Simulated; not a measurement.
One structure, 3 elements: MnNi3, MnPd3, MnPt3

Plane-wave DFT with scalar-relativistic PAW potentials, cutoff 420 eV, Γ-centred meshes chosen by cell and gap, Gaussian smearing with energies taken to zero width. Every cell was relaxed (cell and atoms) in a run of its own, within the symmetry of its start. Functional: PBEsol.

All members share space group Pm-3m and the same sites; only the element on one set of sites changes (Ni, Pd, Pt). Members needn't be the stable form of their composition. Energies over the elements, where given, are against the elements' standard states in the same functional (H₂, N₂, O₂ and halogens uncorrected, Hg as a solid). The first member:

Space group Pm-3m (No. 221). a = 3.504 Å, b = 3.504 Å, c = 3.504 Å, α = 90.00°, β = 90.00°, γ = 90.00°
| atom | site | symmetry | x | y | z |
| --- | --- | --- | --- | --- | --- |
| Mn | 1a | m-3m | 0.0000 | 0.0000 | 0.0000 |
| Ni | 3c | 4/mm.m | 0.0000 | 0.5000 | 0.5000 |

```csv
compound,V (Å³/atom),a (Å),energy over elements (eV/atom),largest moment (μB)
MnNi3,10.76,3.504,-0.068,2.97
MnPt3,14.52,3.873,-0.294,3.70
```

Task: Predict the member with Pd.

Result: V (Å³/atom) 14.31, a (Å) 3.854, energy over elements (eV/atom) -0.159, largest moment (μB) 3.85. Interpolating linearly in period between Ni and Pt would give 12.64 Å³/atom (11.7 % too small), with -0.181 eV/atom over the elements. Over the whole series the volume grows at each step down the group; all are metallic on the mesh; binding against the elements strengthens. Pt is hardly larger than Pd here (14.52 against 14.31 Å³/atom), as one expects from the lanthanide contraction and relativistic shrinking of 6s.

Spin-orbit coupling is left out, which matters for the bands of heavy elements. Only parallel moments were tried here. Magnetic cells started from one order each; another order can shift an energy by tens of meV per atom.

Timing: 7 timed runs behind this took 1.6 s to 3.1 min of wall time each (median 66 s), on 1 to 8 threads of Arm Neoverse V1 or Intel Xeon Platinum 8259CL (Skylake/Cascade Lake), where recorded. Launch command of the longest: `dft run input.yaml --threads 1 --pin off --max-ram 2560MiB --backend cpu --events-out ev --progress --plain --runs-dir out`. Some hosts were shared, so the times are rough. The program was a development build.
